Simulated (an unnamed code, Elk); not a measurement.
# Band table of AgI

```
CELL_PARAMETERS angstrom
0.00000 3.01314 3.01314
3.01314 0.00000 3.01314
3.01314 3.01314 0.00000
ATOMIC_POSITIONS crystal
Ag 0.00000 0.00000 0.00000
I 0.50000 0.50000 0.50000
```

Atoms are numbered in the order listed.

The cell is COD entry 1509386, as deposited and not checked against the literature; nothing was relaxed. The listed cell was then made from it by scaling, straining or moving an atom.

Spin–orbit coupling is left out, though it moves levels of the heavy atoms by tenths of an eV or more.

All numbers below come from DFT, PBE, all-electron APW+lo, Dirac cores, scalar-relativistic bands in Elk 11.2.3 with local patches.

Numerical set-up: a Γ-centred 7×7×7 k mesh, Fermi–Dirac smearing of 0.0136 eV, R·Kmax = 8 on the mean sphere radius, lmax = 10, no spin polarisation; the unnamed code's LAPW agrees with Elk's plain run of this crystal within 0.15 eV in the gap (where the two part, Elk's levels and gaps are left out).

Path points, in fractions of the reciprocal vectors: Γ (0.000, 0.000, 0.000), X (0.500, 0.000, 0.500), U (0.625, 0.250, 0.625), K (0.375, 0.375, 0.750), L (0.500, 0.500, 0.500), W (0.500, 0.250, 0.750). Levels in eV from the valence-band top; bands 10 to 26, counted from the lowest band of the run. The gap is 0.52 eV, indirect from L (0.5, 0.5, 0.5) to X (0.5, 0, 0.5).

```
# k(1/Å) point b10 b11 b12 b13 b14 b15 b16 b17 b18 b19 b20 b21 b22 b23 b24 b25 b26
0.000 Γ -13.24 -3.42 -3.42 -3.38 -3.38 -3.38 -1.47 -1.47 -1.47 1.04 8.17 8.17 8.17 9.22 9.55 9.55 9.55
0.149 - -13.20 -3.60 -3.42 -3.39 -3.39 -3.39 -1.60 -1.49 -1.49 1.53 7.66 8.02 8.02 8.24 9.90 9.95 9.95
0.298 - -13.09 -4.02 -3.42 -3.42 -3.42 -3.40 -1.76 -1.57 -1.57 2.57 6.55 6.99 7.89 7.89 10.83 10.83 11.10
0.447 - -12.94 -4.43 -3.46 -3.42 -3.42 -3.37 -1.87 -1.72 -1.72 3.14 5.74 6.43 8.03 8.03 11.60 11.92 11.92
0.596 - -12.78 -4.67 -3.51 -3.39 -3.39 -3.34 -2.00 -1.95 -1.95 2.33 6.01 6.67 8.45 8.45 11.98 13.05 13.05
0.745 - -12.64 -4.67 -3.55 -3.32 -3.30 -3.30 -2.24 -2.22 -2.22 1.34 5.72 8.05 9.09 9.09 12.47 13.85 13.85
0.894 - -12.54 -4.48 -3.59 -3.30 -3.16 -3.16 -2.61 -2.50 -2.50 0.72 5.55 9.15 9.79 9.79 13.07 13.71 13.71
1.043 X -12.51 -4.33 -3.60 -3.30 -3.05 -3.05 -2.83 -2.65 -2.65 0.52 5.49 9.57 10.15 10.15 13.39 13.39 13.51
1.166 - -12.51 -4.31 -3.66 -3.49 -3.06 -3.02 -3.01 -2.59 -2.40 0.77 5.58 9.33 9.75 9.96 12.84 13.63 13.92
1.288 - -12.49 -4.28 -3.93 -3.77 -3.18 -3.07 -2.93 -2.56 -1.94 1.34 5.80 8.78 8.91 9.57 12.02 14.11 14.77
1.411 U -12.48 -4.35 -4.21 -4.02 -3.19 -3.09 -2.79 -2.56 -1.41 2.01 6.03 7.99 8.13 9.33 11.24 14.24 15.36
1.539 - -12.48 -4.48 -4.18 -4.08 -3.16 -3.10 -2.78 -2.48 -1.42 2.46 6.00 7.31 7.81 9.84 11.19 13.89 14.97
1.667 - -12.48 -4.56 -4.16 -4.12 -3.12 -3.10 -2.80 -2.32 -1.60 3.10 5.55 7.10 7.42 10.41 11.35 13.44 14.42
1.794 - -12.48 -4.56 -4.16 -4.12 -3.12 -3.10 -2.80 -2.32 -1.60 3.10 5.55 7.10 7.42 10.41 11.35 13.44 14.42
1.922 - -12.48 -4.48 -4.18 -4.08 -3.16 -3.10 -2.78 -2.48 -1.42 2.46 6.00 7.31 7.81 9.84 11.19 13.89 14.97
2.050 K -12.48 -4.35 -4.21 -4.02 -3.19 -3.09 -2.79 -2.56 -1.41 2.01 6.03 7.99 8.13 9.33 11.24 14.24 15.36
2.188 - -12.49 -4.74 -4.21 -4.12 -3.16 -3.13 -2.58 -2.56 -0.83 2.75 5.97 7.03 7.43 9.74 10.46 13.60 14.50
2.326 - -12.55 -4.92 -4.30 -4.01 -3.17 -3.14 -2.56 -2.34 -0.35 3.47 5.51 6.30 6.88 9.81 10.95 12.69 13.75
2.464 - -12.66 -4.87 -4.30 -3.88 -3.22 -3.15 -2.55 -2.08 -0.09 4.23 4.85 5.96 6.51 9.28 11.79 12.49 13.02
2.603 - -12.81 -4.58 -4.20 -3.74 -3.27 -3.20 -2.52 -1.85 -0.14 4.07 5.12 6.11 6.39 8.86 11.00 11.51 12.79
2.741 - -12.97 -4.15 -4.01 -3.60 -3.31 -3.27 -2.43 -1.67 -0.47 3.22 6.09 6.53 6.72 8.55 10.33 10.36 12.38
2.879 - -13.11 -3.77 -3.73 -3.49 -3.35 -3.33 -2.18 -1.55 -0.91 2.30 6.96 7.11 7.65 8.33 9.59 9.84 11.46
3.017 - -13.20 -3.53 -3.48 -3.41 -3.37 -3.37 -1.75 -1.49 -1.30 1.45 7.62 7.93 8.21 8.76 9.36 9.51 10.14
3.156 Γ -13.24 -3.42 -3.42 -3.38 -3.38 -3.38 -1.47 -1.47 -1.47 1.04 8.17 8.17 8.17 9.22 9.55 9.55 9.55
3.306 - -13.20 -3.52 -3.52 -3.43 -3.37 -3.37 -1.86 -1.34 -1.34 1.51 7.49 8.07 8.07 9.09 9.09 9.31 10.18
3.457 - -13.09 -3.74 -3.74 -3.66 -3.33 -3.33 -2.46 -1.04 -1.04 2.39 6.64 7.43 7.43 9.05 9.05 9.09 11.62
3.607 - -12.93 -4.21 -3.99 -3.99 -3.27 -3.27 -2.74 -0.67 -0.67 3.12 6.09 6.59 6.59 9.05 9.52 9.52 13.34
3.758 - -12.75 -4.82 -4.20 -4.20 -3.21 -3.21 -2.80 -0.33 -0.33 3.37 5.88 5.88 6.00 9.39 10.25 10.25 15.32
3.908 - -12.62 -5.26 -4.33 -4.33 -3.16 -3.16 -2.80 -0.09 -0.09 3.30 5.40 5.40 6.13 10.14 11.11 11.11 14.30
4.059 L -12.56 -5.41 -4.37 -4.37 -3.14 -3.14 -2.79 0.00 0.00 3.23 5.23 5.23 6.19 10.71 11.64 11.64 13.42
4.181 - -12.56 -5.36 -4.36 -4.36 -3.15 -3.14 -2.79 -0.26 -0.10 3.50 4.71 5.40 6.76 10.40 11.50 12.04 12.90
4.304 - -12.54 -5.21 -4.32 -4.32 -3.16 -3.14 -2.80 -0.84 -0.38 4.05 4.06 5.92 7.39 10.23 10.98 12.55 12.68
4.427 - -12.51 -4.98 -4.26 -4.25 -3.16 -3.13 -2.82 -1.47 -0.83 3.59 4.61 6.68 7.49 10.38 10.65 12.86 13.00
4.550 - -12.49 -4.70 -4.18 -4.17 -3.14 -3.12 -2.82 -2.04 -1.37 3.32 5.15 7.25 7.29 10.24 11.21 13.19 13.76
4.673 - -12.47 -4.47 -4.11 -4.10 -3.08 -3.06 -2.79 -2.50 -1.87 3.19 5.66 7.08 7.20 10.91 11.49 13.47 14.98
4.796 W -12.46 -4.38 -4.07 -4.07 -3.05 -2.94 -2.75 -2.75 -2.12 3.15 5.94 7.00 7.00 11.56 11.56 13.38 14.54
4.926 - -12.47 -4.27 -4.18 -3.93 -3.05 -2.94 -2.85 -2.67 -2.14 2.55 6.35 6.67 7.79 11.03 12.07 13.38 14.49
5.056 - -12.49 -4.27 -3.96 -3.77 -3.05 -2.95 -2.94 -2.64 -2.23 1.57 5.87 8.05 8.62 10.57 12.53 13.39 14.31
5.187 - -12.50 -4.31 -3.65 -3.54 -3.05 -3.02 -2.92 -2.64 -2.43 0.81 5.59 9.30 9.44 10.26 13.01 13.39 13.88
5.317 X -12.51 -4.33 -3.60 -3.30 -3.05 -3.05 -2.83 -2.65 -2.65 0.52 5.49 9.57 10.15 10.15 13.39 13.39 13.51
```

Wall-clock times with 2 atoms in the input: unnamed code, 18 s, on one thread of Arm Neoverse V1 or Intel Xeon 6975P-C (Granite Rapids), where recorded. Some hosts were shared with other jobs. The unnamed code was a development build.
